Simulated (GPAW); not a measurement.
# BaO (Fm-3m) in GPAW: single point with PBE

Aim: the single point of BaO with PBE.

Everything below comes from runs of GPAW 26.7.0. Logs are shortened: lines on timing, memory, paths and dates and some standing lists are left out, and cuts for length are marked. The log counts tension as positive stress, the text compression.

**1. The crystal as given**

The structure is cubic, space group Fm-3m (No. 225). The conventional cell has a = 5.500 Å, b = 5.500 Å, c = 5.500 Å, α = 90.00°, β = 90.00°, γ = 90.00°. Ba (site symmetry m-3m) has 6 O at 2.75 Å as nearest neighbours. O (site symmetry m-3m) is surrounded by 6 Ba at 2.75 Å.

**2. Single point, PBE**

Contents of run.py:

```python
from ase.io import read
from gpaw import PW
from gpaw.dft import DFT

atoms = read('POSCAR')

dft = DFT(atoms,
          mode=PW(800),
          xc='PBE',
          kpts={'size': (8, 8, 8), 'gamma': True},
          occupations={'name': 'fermi-dirac', 'width': 0.05},
          nbands=16,
          convergence={'density': 1e-05, 'energy': 1e-05},
          maxiter=150,
          txt='gpaw.txt')
print(f'Energy: {dft.calculate_energy():.6f} eV')
print('Forces (eV/A):')
print(dft.calculate_forces().round(4))
print('Stress (eV/A^3):', dft.calculate_stress().round(6))
dft.write_gpw_file('gs.gpw')
```

Contents of POSCAR:

```
BaO
1.0
    0.0000000000      2.7500000000      2.7500000000
    2.7500000000      0.0000000000      2.7500000000
    2.7500000000      2.7500000000      0.0000000000
Ba O
1 1
Direct
    0.0000000000      0.0000000000      0.0000000000
    0.5000000000      0.5000000000      0.5000000000
```

Potentials or basis: GPAW PAW data sets (gpaw-data 1.2.1), pw.

The run is started by

```
$ OMP_NUM_THREADS=1 python run.py
```

gpaw.txt:

```text
Diagonalizing LCAO Hamiltonian
Converting LCAO to pw mode

                O

       Ba

Atoms  # Å, Bohr magnetons
|   | symbol |        x |        y |        z |    initial magnetic moments |
|---|--------|----------|----------|----------|-----------------------------|
| 0 |     Ba | 0.000000 | 0.000000 | 0.000000 | ( 0.0000,  0.0000,  0.0000) |
| 1 |      O | 2.750000 | 2.750000 | 2.750000 | ( 0.0000,  0.0000,  0.0000) |

Unit cell  # Å
| periodic |        x |        y |        z |  lengths |    angles |
|----------|----------|----------|----------|----------|-----------|
|      yes | 0.000000 | 2.750000 | 2.750000 | 3.889087 | 60.000000 |
|      yes | 2.750000 | 0.000000 | 2.750000 | 3.889087 | 60.000000 |
|      yes | 2.750000 | 2.750000 | 0.000000 | 3.889087 | 60.000000 |

Number of symmetries: 48
Symmetry operations  # r_c * U_cc + t_c -> r_c
|    | kind |            matrix            |
|----|------|------------------------------|
|  0 |  σ   |  1, 0, 0,  1, 0,-1,  1,-1, 0 |
|  1 |  C2  |  1, 0, 0,  1,-1, 0,  1, 0,-1 |
|  2 |  E   |  1, 0, 0,  0, 1, 0,  0, 0, 1 |
|  3 |  σ   |  1, 0, 0,  0, 0, 1,  0, 1, 0 |
|  4 |  C4  |  1, 0,-1,  1, 0, 0,  1,-1, 0 |
|  5 |  S6  |  1, 0,-1,  1,-1, 0,  1, 0, 0 |
|  6 |  σ   |  1, 0,-1,  0, 1,-1,  0, 0,-1 |
|  7 |  C3  |  1, 0,-1,  0, 0,-1,  0, 1,-1 |
|  8 |  S6  |  1,-1, 0,  1, 0, 0,  1, 0,-1 |
|  9 |  C4  |  1,-1, 0,  1, 0,-1,  1, 0, 0 |
| 10 |  C3  |  1,-1, 0,  0,-1, 1,  0,-1, 0 |
| 11 |  σ   |  1,-1, 0,  0,-1, 0,  0,-1, 1 |
| 12 |  σ   |  0, 1, 0,  1, 0, 0,  0, 0, 1 |
| 13 |  C4  |  0, 1, 0,  0, 1,-1, -1, 1, 0 |
| 14 |  C3  |  0, 1, 0,  0, 0, 1,  1, 0, 0 |
| 15 |  S6  |  0, 1, 0, -1, 1, 0,  0, 1,-1 |
| 16 |  C2  |  0, 1,-1,  1, 0,-1,  0, 0,-1 |
| 17 |  σ   |  0, 1,-1,  0, 1, 0, -1, 1, 0 |
| 18 |  S4  |  0, 1,-1,  0, 0,-1,  1, 0,-1 |
| 19 |  C4  |  0, 1,-1, -1, 1, 0,  0, 1, 0 |
| 20 |  C3  |  0, 0, 1,  1, 0, 0,  0, 1, 0 |
| 21 |  σ   |  0, 0, 1,  0, 1, 0,  1, 0, 0 |
| 22 |  S6  |  0, 0, 1,  0,-1, 1, -1, 0, 1 |
| 23 |  C4  |  0, 0, 1, -1, 0, 1,  0,-1, 1 |
| 24 |  S4  |  0, 0,-1,  1, 0,-1,  0, 1,-1 |
| 25 |  C3  |  0, 0,-1,  0, 1,-1,  1, 0,-1 |
| 26 |  C2  |  0, 0,-1,  0,-1, 0, -1, 0, 0 |
| 27 |  S6  |  0, 0,-1, -1, 0, 0,  0,-1, 0 |
| 28 |  S4  |  0,-1, 1,  1,-1, 0,  0,-1, 0 |
| 29 |  C4  |  0,-1, 1,  0, 0, 1, -1, 0, 1 |
| 30 |  C2  |  0,-1, 1,  0,-1, 0,  1,-1, 0 |
| 31 |  σ   |  0,-1, 1, -1, 0, 1,  0, 0, 1 |
| 32 |  C3  |  0,-1, 0,  1,-1, 0,  0,-1, 1 |
| 33 |  S6  |  0,-1, 0,  0, 0,-1, -1, 0, 0 |
| 34 |  S4  |  0,-1, 0,  0,-1, 1,  1,-1, 0 |
| 35 |  C2  |  0,-1, 0, -1, 0, 0,  0, 0,-1 |
| 36 |  C2  | -1, 1, 0,  0, 1, 0,  0, 1,-1 |
| 37 |  S6  | -1, 1, 0,  0, 1,-1,  0, 1, 0 |
| 38 |  S4  | -1, 1, 0, -1, 0, 1, -1, 0, 0 |
| 39 |  C3  | -1, 1, 0, -1, 0, 0, -1, 0, 1 |
| 40 |  S6  | -1, 0, 1,  0, 0, 1,  0,-1, 1 |
| 41 |  C2  | -1, 0, 1,  0,-1, 1,  0, 0, 1 |
| 42 |  C3  | -1, 0, 1, -1, 1, 0, -1, 0, 0 |
| 43 |  S4  | -1, 0, 1, -1, 0, 0, -1, 1, 0 |
| 44 |  C2  | -1, 0, 0,  0, 0,-1,  0,-1, 0 |
| 45 |  i   | -1, 0, 0,  0,-1, 0,  0, 0,-1 |
| 46 |  σ   | -1, 0, 0, -1, 1, 0, -1, 0, 1 |
| 47 |  C2  | -1, 0, 0, -1, 0, 1, -1, 1, 0 |

BZ-sampling:
  Number of BZ points: 512
  Number of IBZ points: 29

  Monkhorst-Pack size: [8, 8, 8]
  Monkhorst-Pack shift: [0.0625, 0.0625, 0.0625]

K-points  # in reciprocal-cell coordinates
|     |                                coordinates |     weight |
|-----|--------------------------------------------|------------|
|   0 | (  0.00000000,   0.00000000,   0.00000000) | 0.00195312 |
|   1 | (  0.12500000,   0.12500000,   0.00000000) | 0.01171875 |
|   2 | (  0.12500000,   0.12500000,   0.12500000) | 0.01562500 |
|   3 | (  0.25000000,   0.12500000,   0.12500000) | 0.02343750 |
|   4 | (  0.25000000,   0.25000000,   0.00000000) | 0.01171875 |
|   5 | (  0.25000000,   0.25000000,   0.12500000) | 0.04687500 |
|   6 | (  0.25000000,   0.25000000,   0.25000000) | 0.01562500 |
|   7 | (  0.37500000,   0.25000000,  -0.37500000) | 0.04687500 |
|   8 | (  0.37500000,   0.25000000,   0.12500000) | 0.04687500 |
|   9 | (  0.37500000,   0.25000000,   0.25000000) | 0.04687500 |
| ... |                                            |            |
|  28 | (  0.50000000,   0.50000000,   0.50000000) | 0.00781250 |

Plane wave coefficients: 2162
Cutoff: 800.0 eV

Spin-components: 1 (collinear spins)
Bands:           16
Projectors:      11
Spin-degeneracy: 2
Datatype:        complex128

Density:
  Valence electrons: 16.0
  Components: 1
  Grid points: [27 27 27]
  Charge: 0.0  # |e|

Potential:
  Grid points: [27 27 27]

species:
  Ba:
    name:    Barium
    Z:       56.0
    valence: 10
    core:    46
    charge:  0.0  # [|e|]
    compensation charges:
      type: gauss
      rc: 0.37  # [Å]
      lmax: 2
    cutoffs:
      filter: 2.06  # [Å]
      core: 2.33  # [Å]
    projectors
    | kind |    occ | energy [eV] | rcut [Å] |
    |------|--------|-------------|----------|
    |   5s |  2.000 |     -33.644 |    1.164 |
    |   6s |  2.000 |      -3.229 |    1.164 |
    |   5p |  6.000 |     -18.744 |    1.164 |
    |    p |        |       0.000 |    1.164 |
    |    d |        |       0.000 |    1.164 |
    |    d |        |      27.211 |    1.164 |

    Using partial waves for Ba as LCAO basis

  O:
    name:    Oxygen
    Z:       8.0
    valence: 6
    core:    2
    charge:  0.0  # [|e|]
    compensation charges:
      type: gauss
      rc: 0.21  # [Å]
      lmax: 2
    cutoffs:
      filter: 1.17  # [Å]
      core: 0.83  # [Å]
    projectors
    | kind |    occ | energy [eV] | rcut [Å] |
    |------|--------|-------------|----------|
    |   2s |  2.000 |     -23.961 |    0.688 |
    |   2p |  4.000 |      -9.029 |    0.598 |
    |    s |        |       3.251 |    0.688 |
    |    p |        |      18.182 |    0.598 |
    |    d |        |       0.000 |    0.619 |

    Using partial waves for O as LCAO basis

Reference energy: -223318.694812  # eV

eigensolver:
  PPCG
  Converge bands: occupied
  niter=2

density mixing:
  MSR1-Mixer
  Pratt-step length: 0.05
  Maximum mixing coefficient: 0.75
  Old densities: 10
  SVD Regularization: 0.005
  Good broyden scale: 1.0
  Trust region scale: 1.0
  Backstep threshold: 4.0
  History deletion threshold: 6.0
  Fourier metric: weight=20.0, sigma=0.015

occupation numbers:
  Fermi-Dirac:
    width: 0.0500  # eV

poisson solver:
  ecut: 6400.0  # eV

xc functional:
  name: PBE with 2 nearest neighbor stencil

convergence criteria:
- Maximum integral of absolute [dens]ity change: 1e-05 electrons / valence electron
- Maximum [total energy] change in last 3 cyles: 1e-05 eV / valence electron
- Maximum integral of absolute [eigenst]ate change: 4e-08 eV^2 / valence electron
maximum number of iterations: 150

SCF iterations
|iter     | |      energy | eigst |  dens |
|---------|-|-------------|-------|-------|
|iter:   1| |  -13.848066 | +0.49 |       |
|iter:   2| |  -13.266187 | -1.89 | -0.89 |
|iter:   3| |  -12.031257 | -1.22 | -0.95 |
|iter:   4| |  -11.994964 | -2.27 | -1.39 |
|iter:   5| |  -11.997098 | -3.12 | -1.62 |
|iter:   6| |  -11.996238 | -4.23 | -2.38 |
|iter:   7| |  -11.996418 | -4.70 | -2.79 |
|iter:   8| |  -11.996417 | -6.47 | -3.45 |
|iter:   9| |  -11.996418c| -7.23 | -4.08 |
|iter:  10| |  -11.996418c| -7.81c| -4.85 |
|iter:  11| |  -11.996418c| -8.44c| -5.34c|
SCF steps: 11
Energy contributions relative to reference atoms: (reference = -223318.694812)

Energy contributions:
  Kinetic:          16.777769
  Coulomb:         -14.010667
  Zero:              0.180887
  External:          0.000000
  Xc:              -14.944408
  Entropy:          -0.000000
  Spinorbit:         0.000000
  ----------------------------
  Free energy:     -11.996418
  Extrapolated:    -11.996418

Forces  # eV/Ang
|        x |        y |       z |
|----------|----------|---------|
|  0.00000 | -0.00000 | 0.00000 |  # Ba   0
| -0.00000 |  0.00000 | 0.00000 |  # O    1

Stress tensor  # eV/Ang^3
|         x |         y |         z |
|-----------|-----------|-----------|
| -0.026394 | -0.000000 | -0.000000 |
| -0.000000 | -0.026394 | -0.000000 |
| -0.000000 | -0.000000 | -0.026394 |

Writing to gs.gpw (mode='')

  __  _  _
 | _ |_)|_||  |
 |__||  | ||/\| - 26.7.0

Input parameters:
  mode=PW(ecut=800.0),
  convergence={'density': 1e-05, 'energy': 1e-05},
  kpts=MonkhorstPack(size=(8, 8, 8), gamma=True),
  maxiter=150,
  nbands=16,
  occupations=Occupations(name='fermi-dirac', width=0.05),
  xc=XC(name='PBE')
# Writing to gs.gpw (mode='')
```

It took 19 s on 1 thread of Arm Neoverse V2, shared host; peak memory 0.17 GiB.

What came out:

* Free energy: -11.9964 eV
* Pressure: 4.2 GPa
* Band gap on the k mesh: 1.92 eV, direct

Caveat: spin-orbit coupling is left out, which moves the levels of the heavy elements.
